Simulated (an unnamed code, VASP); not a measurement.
## GaSb: VASP beside the unnamed code

One calculation is typed for both programs; each brings its own data sets and cutoff. How far apart do they land? The cell is taken from a series of VASP runs on this material, whose earlier steps may have relaxed, scaled or displaced it; both programs get it as it stands. Other levels of theory on this material are compared in a session of their own.

Program: the unnamed code. Level of theory: plane waves, with VASP 6.6.1 beside it; band structure at LDA and band structure at LDA, spin-orbit coupling. Results are calculated unless marked as measured.

### 1. Set-up

Symmetry: F-43m, No. 216, cubic system. Conventional cell: a = 6.051 Å, b = 6.051 Å, c = 6.051 Å, α = 90.00°, β = 90.00°, γ = 90.00°. Nearest to Sb lie 4 Ga at 2.62 Å. Nearest to Ga lie 4 Sb at 2.62 Å. Farther neighbours are not listed.

### 2. The unnamed code: band structure, LDA

The unnamed code runs on its default PAW (the set named soft_2) files.

The same path points are solved in both programs, so levels can be compared one by one.

File input.yaml:

```yaml
crystal:
  lattice:
    - [0.0, 3.0253612006, 3.0253612006]
    - [3.0253612006, 0.0, 3.0253612006]
    - [3.0253612006, 3.0253612006, 0.0]
  atoms:
    - { symbol: Sb, position: [0.75, 0.75, 0.75] }
    - { symbol: Ga, position: [0.0, 0.0, 0.0] }
hamiltonian:
  xc: lda
  pseudopotentials: { kind: paw }
kpoints:
  mp_grid: { grid: [6, 6, 6] }
  band_path:
    path:
      - [0.0, 0.0, 0.0]
      - [0.16667, 0.0, 0.16667]
      - [0.33333, 0.0, 0.33333]
      - [0.5, 0.0, 0.5]
      - [0.5, 0.08333, 0.58333]
      - [0.5, 0.19444, 0.69444]
      - [0.5, 0.25, 0.75]
      - [0.45833, 0.29167, 0.75]
      - [0.40278, 0.34722, 0.75]
      - [0.375, 0.375, 0.75]
      - [0.20833, 0.20833, 0.41667]
      - [0.08333, 0.08333, 0.16667]
      - [0.0, 0.0, 0.0]
      - [0.22222, 0.22222, 0.22222]
      - [0.38889, 0.38889, 0.38889]
      - [0.51389, 0.47222, 0.51389]
      - [0.55556, 0.38889, 0.55556]
      - [0.61111, 0.27778, 0.61111]
      - [0.61111, 0.25, 0.63889]
      - [0.56944, 0.25, 0.68056]
      - [0.51389, 0.25, 0.73611]
      - [0.5, 0.27778, 0.72222]
      - [0.5, 0.38889, 0.61111]
      - [0.5, 0.47222, 0.52778]
      - [0.48611, 0.48611, 0.52778]
      - [0.43056, 0.43056, 0.63889]
      - [0.38889, 0.38889, 0.72222]
      - [0.59722, 0.19444, 0.59722]
      - [0.55556, 0.11111, 0.55556]
      - [0.5, 0.0, 0.5]
    npoints: 1
scf:
  occupations: { method: gaussian, width: 0.03 }
  n_extra_bands: 7
output:
  forces: true
  stress: true
  eigenvalues: true
```

On the command line:

```console
$ dft run input.yaml --threads 2 --pin off --max-ram 4608MiB --backend cpu --events-out ev --progress --plain --runs-dir out
```

Numbers of over 12 decimals in the logs are rounded to 6 here.

The log of the run:

```text
scf.n_extra_bands = 7 over 14 filled bands (N_el = 28.0): the run solves 21 bands
Engine: dft, aarch64-unknown-linux-gnu
Pseudopotentials: kind: paw
Pseudopotential: Sb, paw, valence charge 15, recommended cutoff 420 eV (normal), Sb.paw
Pseudopotential: Ga, paw, valence charge 13, recommended cutoff 420 eV (normal), Ga.paw
Functional definition: SPW92
  exchange = slater_x
  correlation = pw_c
Crystal: 2 atoms, lattice volume = 55.381 Å³
Basis set: ecut = 420 eV, 1067 PW (Γ)
Bands: 21, of which v1, the nominal top of the filled ones, is band 14 counted from 1 (13 counted from 0)
Symmetry: 24 space group operations
Space group: F-43m (ITA 216), of the structure as read, at distance tolerance 3.8e-5 Å
k-points: 16 of 216 (time reversal used)
Non-local potential: Sb, projectors of the file, l = 0: 2, l = 1: 2, l = 2: 2, l = 3: 2
Non-local potential: Ga, projectors of the file, l = 0: 2, l = 1: 2, l = 2: 3, l = 3: 1
PAW form: soft (Blöchl's): semilocal exchange-correlation on the pseudo side does not see the compensation charge
PAW frozen core: Sb, regenerated for the run's functional, and the local potential with it (the file was generated under x = pbe(κ = 0.804, μ = 0.219515), c = pbe(β = 0.066725))
PAW frozen core: Ga, regenerated for the run's functional, and the local potential with it (the file was generated under x = pbe(κ = 0.804, μ = 0.219515), c = pbe(β = 0.066725))
PAW one-centre angular grid: Sb, 590 points (default); XC on 64 Gauss nodes
PAW one-centre angular grid: Ga, 590 points (default); XC on 64 Gauss nodes
Initial density: superposition of atomic densities (neutral atoms: chi_scale 0, normalization atom), corrected by the library's trained network
Initial wavefunctions: pseudopotential atomic-orbital guess
Functional: x = slater, c = lda
SCF iter   1: F=—  HF=-10043.022323 eV  |F-HF|=—  |Δ(HF+E_count)|=         —  Δρ=5.34e-3  dr2=6.76e-3  ethr=1.77e-3  ⟨swp⟩=6.2  Hψ=1809  notcnv=0
preconditioner: auto → none  [insulator: Δε(μ)=0.045 eV  Ē_g=16.941 eV  σ=0.030 eV  W_gap=0.68  n_scr=14 (ndim 8)  ℏωp=21.2 eV  f_vac=0.084  D(μ)=0.33/eV (n_scr^D=0)  ε∞_Penn≈2.6]
SCF iter   2: F=—  HF=-10043.018975 eV  |F-HF|=—  |Δ(HF+E_count)|=   3.35e-3  Δρ=2.37e-3  dr2=1.07e-3  ethr=2.42e-5  ⟨swp⟩=2.1  Hψ=694  notcnv=0  defer=36
SCF iter   3: F=—  HF=-10043.018935 eV  |F-HF|=—  |Δ(HF+E_count)|=   4.00e-5  Δρ=4.54e-4  dr2=1.30e-4  ethr=3.81e-6  ⟨swp⟩=2.8  Hψ=575  notcnv=0  defer=36
SCF iter   4: F=—  HF=-10043.018889 eV  |F-HF|=—  |Δ(HF+E_count)|=   4.55e-5  Δρ=2.00e-4  dr2=1.30e-5  ethr=4.63e-7  ⟨swp⟩=2.0  Hψ=443  notcnv=0  defer=36
SCF iter   5: F=—  HF=-10043.018878 eV  |F-HF|=—  |Δ(HF+E_count)|=   1.07e-5  Δρ=3.51e-5  dr2=4.76e-7  ethr=4.63e-8  ⟨swp⟩=2.0  Hψ=438  notcnv=0  defer=36
SCF iter   6: F=-10043.018878 eV  HF=-10043.018878 eV  |F-HF|=2.25e-9  |Δ(HF+E_count)|=   8.09e-8  Δρ=5.40e-6  dr2=1.19e-8  ethr=3.57e-10  ⟨swp⟩=8.7  Hψ=1720  notcnv=0
SCF 1 converged in 6 iterations: F = -10043.018878 eV  dr2 = 1.19e-8
  greatest PAW one-centre occupation: 0.998 electrons in one spin orbital (limit 2), on the Sb atom at site 0 (counted from 0), in its partial waves of l = 2
NSCF: frozen V_eff on 30 k-points
SCF converged after 6 iterations
Free energy (F): -10043.018878 eV
Harris-Foulkes:  -10043.018878 eV  (|F-HF|=2.25e-9)
Internal energy: -10043.018765 eV  (E = F + TS)
E sigma→0 (E₀):  -10043.018822 eV
Entropy (-TS):   -0.000113 eV (-0.057 meV/atom)
Fermi energy:    7.865550 eV
--- Per-component energies (eV) ---
  E_band       = -260.138290
  E_kinetic    = 325.694400
  E_local      = -3878.985830  (includes V_loc(G=0)·N_el)
  E_nonlocal   = 793.415821
  E_hartree    = 1783.306547
  E_xc         = -206.967221
  E_vxc        = -156.325573  (∫ρ·V_xc dr)
  E_paw        = -6340.120794  (= ΣΔE_a)
  E_vpaw       = -910.555058  (= ΣTr[D̂ρ^β])
  E_aug_tail   = -0.000125  (compensation charges beyond the density's cutoff)
  E_ewald      = -2521.648867
  E_core_change = 2.287303  (= ΣΔE_core)
  E_smearing   = -0.000113  (= −TS)
  E_closure    = -0.000000  (closes the sum)
  Σ components = -10043.018878   (vs F -10043.018878, Δ=0.00e0)
--- Forces (eV/Å), atoms counted from 1 ---
  atom   1  Sb     0.00000000    -0.00000000    -0.00000000
  atom   2  Ga    -0.00000000     0.00000000     0.00000000
  max |Σ_I F_I| component: 3.70e-17 eV/Å
--- Stress (GPa, compression-positive) ---
       -0.083786       0.000000      -0.000000
       -0.000000      -0.083786       0.000000
       -0.000000       0.000000      -0.083786
  P = ⅓ Tr σ = -0.0838 GPa (-0.838 kbar)
--- Band table (eV; the first three rows and the last of 16) ---
  k-point 0: bands = [... 10 lower, -3.9408, 7.8315, 7.8315, 7.8315, 7.8864, 10.5915, 10.5915, 10.5915, ... 3 higher]
  k-point 1: bands = [... 10 lower, -3.6479, 5.0555, 7.4079, 7.4079, 8.8262, 11.1546, 11.1546, 11.7969, ... 3 higher]
  k-point 2: bands = [... 10 lower, -2.8641, 2.5010, 6.8429, 6.8429, 8.3749, 11.6031, 11.6031, 14.2518, ... 3 higher]
  k-point 15: bands = [... 10 lower, -1.3411, 0.9369, 4.4969, 4.6735, 10.3647, 10.5891, 13.9561, 13.9971, ... 3 higher]
```

It took 1.9 s on 2 threads of Arm Neoverse V1, shared host; peak memory 0.31 GiB.

Reading the cycles: dr2 is the Hartree energy of the density residual (eV), the measure of convergence; HF is the Harris–Foulkes estimate of the energy, which meets the free energy F at convergence.

### 3. VASP: band structure, LDA

The same cell, functional (in two slightly different forms), mesh and smearing now go to VASP, with its own data sets and cutoff.

Lines of VASP's logs that name or quote its potential files are left out.

File INCAR:

```
SYSTEM = GaSb
PREC = Accurate
ENCUT = 350
EDIFF = 1E-06
NELM = 100
ISMEAR = 0
SIGMA = 0.03
LREAL = .FALSE.
ALGO = Normal
GGA = CA
NBANDS = 21
LORBIT = 11
LWAVE = .FALSE.
LCHARG = .FALSE.
KPAR = 4
```

File POSCAR:

```
GaSb
1.0
    0.0000000000      3.0253612006      3.0253612006
    3.0253612006      0.0000000000      3.0253612006
    3.0253612006      3.0253612006      0.0000000000
Sb Ga
1 1
Direct
    0.7500000000      0.7500000000      0.7500000000
    0.0000000000      0.0000000000      0.0000000000
```

File KPOINTS:

```
Automatic mesh
0
Gamma
6 6 6
0 0 0
```

File KPOINTS_OPT:

```
Line mode
10
Line-mode
Reciprocal
  0.00000000   0.00000000   0.00000000 GAMMA
  0.50000000   0.00000000   0.50000000 X

  0.50000000   0.00000000   0.50000000 X
  0.50000000   0.25000000   0.75000000 W

  0.50000000   0.25000000   0.75000000 W
  0.37500000   0.37500000   0.75000000 K

  0.37500000   0.37500000   0.75000000 K
  0.00000000   0.00000000   0.00000000 GAMMA

  0.00000000   0.00000000   0.00000000 GAMMA
  0.50000000   0.50000000   0.50000000 L

  0.50000000   0.50000000   0.50000000 L
  0.62500000   0.25000000   0.62500000 U

  0.62500000   0.25000000   0.62500000 U
  0.50000000   0.25000000   0.75000000 W

  0.50000000   0.25000000   0.75000000 W
  0.50000000   0.50000000   0.50000000 L

  0.50000000   0.50000000   0.50000000 L
  0.37500000   0.37500000   0.75000000 K

  0.62500000   0.25000000   0.62500000 U
  0.50000000   0.00000000   0.50000000 X
```

The projector-augmented-wave data sets are Sb and Ga_d (LDA family, release 64).

On the command line:

```console
$ mpirun -np 4 vasp_std
```

The log of the run:

```text
[banner, memory and clock lines left out]
running    4 mpi-ranks, on    1 nodes
 distrk:  each k-point on    1 cores,    4 groups
 distr:  one band on    1 cores,    1 groups

 POSCAR found type information on POSCAR SbGa
 POSCAR found :  2 types and       2 ions
 LDA part: xc-table for (Slater(with rela. corr.)+CA(PZ))
 , standard interpolation
 POSCAR, INCAR and KPOINTS ok, starting setup
 FFT: planning ... GRIDC
 FFT: planning ... GRID_SOFT
 FFT: planning ... GRID
 WAVECAR not read
 entering main loop
       N       E                     dE             d eps       ncg     rms          rms(c)
DAV:   1     0.918463000701E+02    0.91846E+02   -0.63866E+03   724   0.897E+02
DAV:   2     0.697905847533E+00   -0.91148E+02   -0.85542E+02   703   0.250E+02
DAV:   3    -0.858500746163E+01   -0.92829E+01   -0.92341E+01   823   0.590E+01
DAV:   4    -0.876952791169E+01   -0.18452E+00   -0.18446E+00   796   0.918E+00
DAV:   5    -0.877285740326E+01   -0.33295E-02   -0.33294E-02   833   0.116E+00    0.347E+00
DAV:   6    -0.867856991432E+01    0.94287E-01   -0.57113E-02   950   0.318E+00    0.199E+00
DAV:   7    -0.864039025027E+01    0.38180E-01   -0.41081E-02   793   0.131E+00    0.317E-01
DAV:   8    -0.864013794787E+01    0.25230E-03   -0.48261E-03   758   0.596E-01    0.122E-01
DAV:   9    -0.864022577960E+01   -0.87832E-04   -0.38221E-04   857   0.142E-01    0.487E-02
DAV:  10    -0.864021256463E+01    0.13215E-04   -0.22245E-05   828   0.433E-02    0.127E-02
DAV:  11    -0.864021486635E+01   -0.23017E-05   -0.35927E-06   767   0.115E-02    0.807E-03
DAV:  12    -0.864021479019E+01    0.76159E-07   -0.22691E-07   466   0.415E-03
   1 F= -.86402148E+01 E0= -.86402098E+01  d E =-.100581E-04
 Start KPOINTS_OPT (optional k-point list driver)
k-point batch [1-16\100]
       N       E                     dE             ncg
DAV:   1     0.228235845715E+02   -0.55997E+04      721
DAV:   2    -0.144260691181E+04   -0.14654E+04      688
DAV:   3    -0.159448402210E+04   -0.15188E+03      864
DAV:   4    -0.159741154758E+04   -0.29275E+01      802
DAV:   5    -0.159746552740E+04   -0.53980E-01      805
DAV:   6    -0.159746796989E+04   -0.24425E-02      991
DAV:   7    -0.159746798942E+04   -0.19529E-04      828
DAV:   8    -0.159746798975E+04   -0.33046E-06      711
[...]
k-point batch [97-100\100]
       N       E                     dE             ncg
DAV:   1     0.611035336000E+04   -0.20521E+04      173
DAV:   2     0.573743037627E+04   -0.37292E+03      192
DAV:   3     0.570116139943E+04   -0.36269E+02      193
DAV:   4     0.570048406727E+04   -0.67733E+00      216
DAV:   5     0.570047150782E+04   -0.12559E-01      199
DAV:   6     0.570047087401E+04   -0.63381E-03      256
DAV:   7     0.570047087083E+04   -0.31806E-05      201
DAV:   8     0.570047087071E+04   -0.11474E-06      192
```

OUTCAR, selected parts (step 3):

```text
ion  position               nearest neighbor table
   1  0.750  0.750  0.750-   2 2.62   2 2.62   2 2.62   2 2.62
   2  0.000  0.000  0.000-   1 2.62   1 2.62   1 2.62   1 2.62

  LATTYP: Found a face centered cubic cell.
 ALAT       =     6.0507224012

 Subroutine GETGRP returns: Found 24 space group operations
 (whereof 24 operations were pure point group operations)

The static configuration has the point symmetry T_d .

 Found     16 irreducible k-points:

   k-points           NKPTS =     16   k-points in BZ     NKDIM =     16   number of bands    NBANDS=     21

   dimension x,y,z NGX =    28 NGY =   28 NGZ =   28
   dimension x,y,z NGXF=    56 NGYF=   56 NGZF=   56

   ENCUT  =  350.0 eV  25.72 Ry    5.07 a.u.   6.53  6.53  6.53*2*pi/ulx,y,z

   NELECT =      18.0000    total number of electrons

 k-points in reciprocal lattice and weights: Automatic mesh
   0.00000000  0.00000000  0.00000000       0.005
   0.16666667  0.00000000  0.00000000       0.037
   0.33333333  0.00000000  0.00000000       0.037
   0.50000000  0.00000000  0.00000000       0.019
   0.16666667  0.16666667  0.00000000       0.028
   0.33333333  0.16666667  0.00000000       0.111
   0.50000000  0.16666667  0.00000000       0.111
  -0.33333333  0.16666667  0.00000000       0.111
  -0.16666667  0.16666667  0.00000000       0.056
[...]
-0.33333333  0.33333333  0.16666667       0.111
  -0.33333333  0.50000000  0.16666667       0.056

 average (electrostatic) potential at core
       1 -88.3275       2 -66.5849

 E-fermi :   5.0939

 k-point     1 :       0.0000    0.0000    0.0000
  band No.  band energies     occupation
    ...
      5     -10.1269      2.00000
      6      -6.7177      2.00000
      7       5.0355      1.99407
      8       5.0355      1.99407
      9       5.0355      1.99407
     10       5.1442      0.01779
     11       7.7688      0.00000
     12       7.7688      0.00000
     13       7.7688      0.00000
     14      10.6697      0.00000
    ...

 k-point     2 :       0.1667    0.0000    0.0000
  band No.  band energies     occupation
    ...
      5     -10.1270      2.00000
      6      -6.4242      2.00000
      7       2.2726      2.00000
      8       4.6092      2.00000
      9       4.6092      2.00000
     10       6.0478      0.00000
     11       8.3309      0.00000
     12       8.3309      0.00000
     13       8.9955      0.00000
     14      11.9619      0.00000
    ...

 k-point     3 :       0.3333    0.0000    0.0000
  band No.  band energies     occupation
    ...
      5     -10.1269      2.00000
      6      -5.6376      2.00000
      7      -0.2932      2.00000
      8       4.0421      2.00000
      9       4.0421      2.00000
     10       5.5939      0.00000
     11       8.7737      0.00000
     12       8.7737      0.00000
     13      11.4362      0.00000
     14      11.9887      0.00000
    ...

  Total       -0.0104510     -0.0104510     -0.0104510      0.0000000      0.0000000     -0.0000000
  in kB       -0.3023468     -0.3023468     -0.3023468      0.0000000      0.0000000     -0.0000000
  external PRESSURE =      -0.3023468 kB  Pullay stress =       0.0000000 kB

  energy-cutoff  :      350.00
  volume of cell :       55.38
      direct lattice vectors                 reciprocal lattice vectors
     0.000000000  3.025361201  3.025361201    -0.165269522  0.165269522  0.165269522
     3.025361201  0.000000000  3.025361201     0.165269522 -0.165269522  0.165269522
     3.025361201  3.025361201  0.000000000     0.165269522  0.165269522 -0.165269522

 POSITION                                       TOTAL-FORCE (eV/Angst)
 -----------------------------------------------------------------------------------
      4.53804      4.53804      4.53804        -0.000000      0.000000      0.000000
      0.00000      0.00000      0.00000         0.000000     -0.000000     -0.000000
 -----------------------------------------------------------------------------------
    total drift:                               -0.000001     -0.000001     -0.000001

  FREE ENERGIE OF THE ION-ELECTRON SYSTEM (eV)
  ---------------------------------------------------
  free  energy   TOTEN  =        -8.6402147902 eV

  energy  without entropy=       -8.6402047321  energy(sigma->0) =       -8.64020976

 total charge
# of ion       s       p       d       tot
------------------------------------------
    1        1.131   1.372   0.031   2.534
    2        0.914   0.804   9.965  11.683
--------------------------------------------------
tot          2.045   2.175   9.996  14.216

[... 3 further parts left out ...]
```

The run ends at a pressure of -0.03 GPa.

### 4. Comparison

Known differences besides the potentials themselves: the two LDA forms differ slightly; the data sets hold 28 valence electrons in the unnamed code (default PAW (the set named soft_2) files) and 18 in VASP; the cutoff is 420 eV in the unnamed code and 350 eV in VASP; VASP's log shows a relativistic correction to its local exchange, the unnamed code's none. Total energies have different zeros and are not compared.

Compared:

```csv
quantity,unnamed code,VASP,difference
pressure (GPa),-0.08,-0.03,-0.05
gap over the path points (eV),0.055,0.109,-0.054
```

Levels at points of the path, from each program's valence-band top (eV; 3 filled, then empty):

| k (reciprocal lattice) | unnamed code | VASP |
| --- | --- | --- |
| 0.000 0.000 0.000 | 0.00 0.00 0.00 0.06 2.76 2.76 | 0.00 0.00 0.00 0.11 2.73 2.73 |
| 0.167 0.000 0.167 | -2.80 -1.08 -1.08 1.61 2.69 4.33 | -2.78 -1.08 -1.08 1.60 2.70 4.30 |
| 0.333 0.000 0.333 | -5.41 -2.26 -2.26 0.85 2.02 6.90 | -5.40 -2.27 -2.27 0.84 2.01 6.84 |
| 0.500 0.000 0.500 | -7.00 -2.69 -2.69 0.80 1.11 8.85 | -7.01 -2.70 -2.70 0.79 1.09 8.79 |
| 0.500 0.083 0.583 | -6.97 -2.93 -2.86 1.32 1.58 7.91 | -6.98 -2.94 -2.88 1.30 1.57 7.83 |
| 0.500 0.194 0.694 | -6.87 -3.43 -3.23 3.01 3.25 5.53 | -6.89 -3.44 -3.24 3.00 3.24 5.48 |
| 0.500 0.250 0.750 | -6.86 -3.51 -3.29 3.74 4.28 4.42 | -6.87 -3.52 -3.30 3.73 4.25 4.41 |
| 0.458 0.292 0.750 | -6.84 -3.63 -3.02 2.82 4.00 5.23 | -6.85 -3.64 -3.03 2.81 3.98 5.19 |
| 0.403 0.347 0.750 | -6.81 -3.77 -2.41 1.51 3.88 6.42 | -6.82 -3.78 -2.42 1.50 3.86 6.37 |
| 0.375 0.375 0.750 | -6.81 -3.79 -2.29 1.30 3.86 6.67 | -6.82 -3.80 -2.30 1.29 3.84 6.64 |

Among the levels compared at these points, filled levels agree within 20 meV and empty ones within 81 meV. The unnamed code's pressure holds a Pulay correction of 0.03 GPa; VASP's holds none.

### 5. The unnamed code: band structure, LDA, spin-orbit coupling

With cell and atoms fixed, the geometry can't cause a difference; cores, projectors, grids and the points listed under the comparison can. The cell compared in this pair holds 57.25 Å³, against 55.38 Å³ for the pair before.

The cell is taken from a series of VASP runs on this material, whose earlier steps may have relaxed, scaled or displaced it; both programs get it as it stands.

input.yaml, as its differences from that of step 2:

```diff
@@ -2,5 +2,5 @@
   lattice:
-    - [0.0, 3.0253612006, 3.0253612006]
-    - [3.0253612006, 0.0, 3.0253612006]
-    - [3.0253612006, 3.0253612006, 0.0]
+    - [0.0, 3.059, 3.059]
+    - [3.059, 0.0, 3.059]
+    - [3.059, 3.059, 0.0]
   atoms:
@@ -10,3 +10,6 @@
   xc: lda
-  pseudopotentials: { kind: paw }
+  pseudopotentials: { kind: paw_fr }
+magnetization:
+  noncollinear: true
+  spin_orbit: true
 kpoints:
@@ -48,3 +51,3 @@
   occupations: { method: gaussian, width: 0.03 }
-  n_extra_bands: 7
+  n_extra_bands: 14
 output:
```

On the command line:

```console
$ dft run input.yaml --threads 2 --pin off --max-ram 4608MiB --backend cpu --events-out ev --progress --plain --runs-dir out
```

The log of the run:

```text
[...]
non-collinear run that drives no moment, with spin-orbit: no starting moment large enough to seed its density (crystal.atoms[].spin), no starting occupations that ask for one, no magnetisation constraint and no magnetic field, so the semilocal B_xc is pinned to zero
Crystal: 2 atoms, lattice volume = 57.249 Å³
Basis set: ecut = 420 eV, 1139 PW (Γ)
[...]
k-point 1: bands = [... 24 lower, 6.7452, 6.7452, 7.2068, 7.2072, 8.2971, 8.2971, 10.6082, 10.6082, ... 10 higher]
  k-point 2: bands = [... 24 lower, 6.2189, 6.2189, 6.6524, 6.6524, 7.8693, 7.8693, 11.0699, 11.0699, ... 10 higher]
  k-point 15: bands = [... 24 lower, 4.0013, 4.3037, 4.4060, 4.4194, 9.7608, 9.9952, 10.1477, 10.1716, ... 10 higher]
[key lines of the parts left out:]
SCF converged after 9 iterations
Magnetization: |M| = 0.0000 μB,  M = (+0.0000, +0.0000, +0.0000) μB
Free energy (F): -10045.399055 eV
Fermi energy:    7.627005 eV
P = ⅓ Tr σ = -1.6103 GPa (-16.103 kbar)
```

Run time: 10 s. Hardware: 2 threads; peak memory 0.51 GiB; 20 s of CPU time.

(Part 1 of 2 ends here.)

[Lines on the potential files, build, host, timing and source positions are cut from VASP's logs without a mark.]

[Logs are printed without paths, hosts, clocks, repeated set-up lines and the standing remarks that a program may print on its own settings, such as how far it seeks lower states.]

[Hosts, paths, dates, database ids (printed as entryN), source tags and the programs' standing remarks are cut or masked in the printed files.]
